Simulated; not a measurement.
Input and command of a calculation (plane waves; scalar-relativistic PAW potentials unless the input names others):

```yaml
crystal:
  lattice:
    - [4.0533754359, 0.0, 0.0]
    - [0.0, 4.0533754359, 0.0]
    - [0.0, 0.0, 4.0533754359]
  atoms:
    - { symbol: Mn, position: [0.0, 0.0, 0.0], spin: 4.17 }
    - { symbol: Pt, position: [0.0, 0.5, 0.5], spin: 0.16 }
    - { symbol: Pt, position: [0.5, 0.0, 0.5], spin: 0.16 }
    - { symbol: Pt, position: [0.5, 0.5, 0.0], spin: 0.16 }
basis:
  ecutwfc: 420
kpoints:
  mp_grid: { grid: [12, 12, 12] }
hamiltonian:
  xc: pbe
scf:
  occupations: { method: gaussian, width: 0.1 }
  convergence: { dr2_threshold: 1.0e-20 }
  max_iter: 100
output:
  forces: true
  eigenvalues: true
  stress: true
magnetization:
  spin_polarized: true
```

```bash
dft run input.yaml --threads 1 --pin off --max-ram 2560MiB --backend cpu --events-out ev --progress --plain --runs-dir out
```

Abridged log:
```
Pseudopotentials: kind: paw
Pseudopotential: Mn, paw, valence charge 15, recommended cutoff 420 eV (normal)
Pseudopotential: Pt, paw, valence charge 18, recommended cutoff 420 eV (normal)
Functional definition: PBE
Crystal: 4 atoms, lattice volume = 66.596 Å³
Basis set: ecut = 420 eV, 1309 PW (Γ), exchange–correlation on 60×60×60 points (8 copies of the dense FFT grid, shifted against one another)
Bands: 45, of which v1, the nominal top of the filled ones, is band 35 counted from 1 (34 counted from 0)
Symmetry: 48 space group operations
Space group: Pm-3m (ITA 221), of the structure as read, at distance tolerance 4.1e-5 Å
Magnetic group: BNS 221.92 (UNI 1594), of the structure as read, at distance tolerance 4.1e-5 Å
k-points: 84 of 1728
Initial density: superposition of atomic densities (chi_scale 0.1, normalization cell, long waves kept (reshape's long-wave potential 0.00 eV rms))
Starting moments: Σ|m| = 4.65 μB on 4 of 4 sites
Initial wavefunctions: pseudopotential atomic-orbital guess
Functional: x = pbe(κ = 0.804, μ = 0.21951497), c = pbe(β = 0.06672455)
SCF iter   1: F=—  HF=-41470.019566 eV  |F-HF|=—  |Δ(HF+E_count)|=         —  Δρ=7.13e-2 (↑7.09e-2 ↓7.13e-2) dr2=1.88e1  dr2_m=6.49e-2  M=4.454 μB ∫|m|=4.557 μB  β_m=0.30  ethr=3.10e-3  ⟨swp⟩=5.3  Hψ=23902  notcnv=0  defer=118
Mixer restart at iter 1: flushing history
spin=Collinear: Kerker preconditioning applied to the charge; magnetization (m = ρ↑ − ρ↓) channel mixes plain (no charge-response kernel on spin).
SCF iter   2: F=—  HF=-41469.850751 eV  |F-HF|=—  |Δ(HF+E_count)|=   1.69e-1  Δρ=4.39e-2 (↑3.80e-2 ↓4.39e-2) dr2=7.38e0  dr2_m=1.37e-2  M=4.411 μB ∫|m|=4.568 μB  β_m=0.48  ethr=3.10e-3  ⟨swp⟩=2.3  Hψ=13560  notcnv=0  defer=632
SCF iter   3: F=—  HF=-41469.009551 eV  |F-HF|=—  |Δ(HF+E_count)|=   8.41e-1  Δρ=1.15e-2 (↑1.12e-2 ↓1.15e-2) dr2=6.69e-1  dr2_m=2.12e-3  M=4.381 μB ∫|m|=4.628 μB  β_m=0.55  ethr=3.10e-3  ⟨swp⟩=2.2  Hψ=12607  notcnv=0  defer=626
SCF iter   4: F=—  HF=-41468.826583 eV  |F-HF|=—  |Δ(HF+E_count)|=   1.83e-1  Δρ=8.46e-3 (↑7.17e-3 ↓8.46e-3) dr2=9.90e-2  dr2_m=1.59e-3  M=4.367 μB ∫|m|=4.648 μB  β_m=0.78  ethr=9.70e-4  ⟨swp⟩=2.1  Hψ=10195  notcnv=0  defer=596
SCF iter   5: F=—  HF=-41468.936447 eV  |F-HF|=—  |Δ(HF+E_count)|=   1.10e-1  Δρ=4.95e-3 (↑1.31e-3 ↓4.95e-3) dr2=2.24e-2  dr2_m=2.77e-3  M=4.369 μB ∫|m|=4.648 μB  β_m=0.89  ethr=1.43e-4  ⟨swp⟩=2.0  Hψ=12457  notcnv=0  defer=596
SCF iter   6: F=—  HF=-41468.946408 eV  |F-HF|=—  |Δ(HF+E_count)|=   9.96e-3  Δρ=1.88e-3 (↑1.88e-3 ↓5.85e-4) dr2=2.62e-3  dr2_m=2.92e-4  M=4.373 μB ∫|m|=4.652 μB  β_m=0.94  ethr=3.24e-5  ⟨swp⟩=2.0  Hψ=13864  notcnv=0  defer=596
SCF iter   7: F=—  HF=-41468.946286 eV  |F-HF|=—  |Δ(HF+E_count)|=   1.21e-4  Δρ=3.04e-4 (↑2.55e-4 ↓3.04e-4) dr2=1.74e-4  dr2_m=1.39e-6  M=4.370 μB ∫|m|=4.650 μB  β_m=0.96  ethr=3.80e-6  ⟨swp⟩=2.0  Hψ=11450  notcnv=0  defer=596
SCF iter   8: F=—  HF=-41468.946276 eV  |F-HF|=—  |Δ(HF+E_count)|=   1.02e-5  Δρ=9.79e-5 (↑5.46e-5 ↓9.79e-5) dr2=2.00e-5  dr2_m=6.10e-7  M=4.369 μB ∫|m|=4.649 μB  β_m=0.98  ethr=2.52e-7  ⟨swp⟩=2.0  Hψ=9898  notcnv=0  defer=596
   ...
SCF iter  26: F=—  HF=-41468.946274 eV  |F-HF|=—  |Δ(HF+E_count)|=  1.46e-11  Δρ=1.63e-10 (↑7.58e-11 ↓1.63e-10) dr2=1.51e-17  dr2_m=6.91e-18  M=4.369 μB ∫|m|=4.649 μB  β_m=0.09  ethr=9.19e-19 (applied; sched 1.00e-12)  ⟨swp⟩=1.0  Hψ=7560  notcnv=0  defer=596
SCF iter  27: F=—  HF=-41468.946274 eV  |F-HF|=—  |Δ(HF+E_count)|=    0.00e0  Δρ=1.64e-10 (↑7.58e-11 ↓1.64e-10) dr2=1.53e-17  dr2_m=6.99e-18  M=4.369 μB ∫|m|=4.649 μB  β_m=0.06  ethr=9.19e-19 (applied; sched 1.00e-12)  ⟨swp⟩=1.0  Hψ=7560  notcnv=0  defer=596
SCF iter  28: F=—  HF=-41468.946274 eV  |F-HF|=—  |Δ(HF+E_count)|=  7.28e-12  Δρ=1.65e-10 (↑7.63e-11 ↓1.65e-10) dr2=1.53e-17  dr2_m=7.03e-18  M=4.369 μB ∫|m|=4.649 μB  β_m=0.03  ethr=9.19e-19 (applied; sched 1.00e-12)  ⟨swp⟩=1.0  Hψ=7560  notcnv=0  defer=596
SCF iter  29: F=—  HF=-41468.946274 eV  |F-HF|=—  |Δ(HF+E_count)|=    0.00e0  Δρ=1.80e-11 (↑1.80e-11 ↓1.68e-11) dr2=4.12e-19  dr2_m=4.04e-20  M=4.369 μB ∫|m|=4.649 μB  β_m=0.52  ethr=9.19e-19 (applied; sched 1.00e-12)  ⟨swp⟩=1.1  Hψ=7579  notcnv=0  defer=596
SCF iter  30: F=—  HF=-41468.946274 eV  |F-HF|=—  |Δ(HF+E_count)|=  7.28e-12  Δρ=1.21e-11 (↑1.21e-11 ↓1.07e-11) dr2=1.61e-19  dr2_m=2.08e-20  M=4.369 μB ∫|m|=4.649 μB  β_m=0.76  ethr=9.19e-19 (applied; sched 1.00e-12)  ⟨swp⟩=1.0  Hψ=7560  notcnv=0  defer=596
SCF iter  31: F=—  HF=-41468.946274 eV  |F-HF|=—  |Δ(HF+E_count)|=  1.46e-11  Δρ=3.39e-12 (↑3.39e-12 ↓2.41e-12) dr2=1.55e-20  dr2_m=1.50e-21  M=4.369 μB ∫|m|=4.649 μB  β_m=0.88  ethr=9.19e-19 (applied; sched 1.00e-12)  ⟨swp⟩=1.0  Hψ=7560  notcnv=0  defer=596
SCF iter  32: F=—  HF=-41468.946274 eV  |F-HF|=—  |Δ(HF+E_count)|=  7.28e-12  Δρ=2.69e-12 (↑2.69e-12 ↓1.76e-12) dr2=1.22e-20  dr2_m=2.39e-22  M=4.369 μB ∫|m|=4.649 μB  β_m=0.83  ethr=9.19e-19 (applied; sched 1.00e-12)  ⟨swp⟩=1.0  Hψ=7560  notcnv=0  defer=596
SCF iter  33: F=-41468.946274 eV  HF=-41468.946274 eV  |F-HF|=1.46e-11  |Δ(HF+E_count)|=    0.00e0  Δρ=6.92e-13 (↑6.19e-13 ↓6.92e-13) dr2=1.05e-21  dr2_m=1.58e-23  M=4.369 μB ∫|m|=4.649 μB  ethr=1.00e-12  ⟨swp⟩=7.0  Hψ=17109  notcnv=0
SCF 1 converged in 33 iterations: F = -41468.946274 eV  dr2 = 1.05e-21
SCF converged after 33 iterations
Magnetization: 4.3688 μB (36.6844 up, 32.3156 down)
Absolute magnetization: 4.6512 μB (∫|ρ↑−ρ↓|, with the PAW one-centre terms)
Spin contamination: 0.2641 ħ² per cell (⟨S²⟩ above its minimum at these occupations)
Per-site moments (μB) at R_I (Å): [(3.97879828, 1.18229481), (0.13367129, 1.18229481), (0.13367129, 1.18229481), (0.13367129, 1.18229481)]
Free energy (F): -41468.946274 eV
Harris-Foulkes:  -41468.946274 eV  (|F-HF|=1.46e-11)
Internal energy: -41468.925106 eV  (E = F + TS)
E sigma→0 (E₀):  -41468.935690 eV
Entropy (-TS):   -0.021167 eV (-5.292 meV/atom)
Fermi energy:    18.398377 eV
--- Forces (eV/Å), atoms counted from 1 ---
  atom   1  Mn     0.00000000     0.00000000     0.00000000
  atom   2  Pt     0.00000000     0.00000000     0.00000000
  atom   3  Pt     0.00000000     0.00000000     0.00000000
  atom   4  Pt     0.00000000     0.00000000     0.00000000
--- Stress (GPa, compression-positive) ---
      -15.816758       0.000000       0.000000
        0.000000     -15.816758       0.000000
        0.000000       0.000000     -15.816758
  P = ⅓ Tr σ = -15.8168 GPa (-158.168 kbar)
```

One setting here is needlessly strict: a threshold far tighter than needed (scf.convergence.dr2_threshold: not typed → 1e-20). It leaves the result as it was and can only cost iterations: the run converged in 33 SCF iterations (reference: 12) with an energy at zero smearing within 0.01 meV/atom of the reference's, pressure -15.82 GPa, largest force 0.000 eV/Å, no gap on the mesh. A reference run from the same start on usual settings converged with pressure -15.82 GPa, largest force 0.000 eV/Å, no gap on the mesh.

Time: 27 s on 1 thread of AMD EPYC 9R45 96-Core Processor (Zen 5), with other jobs on the host, peak memory 0.65 GiB.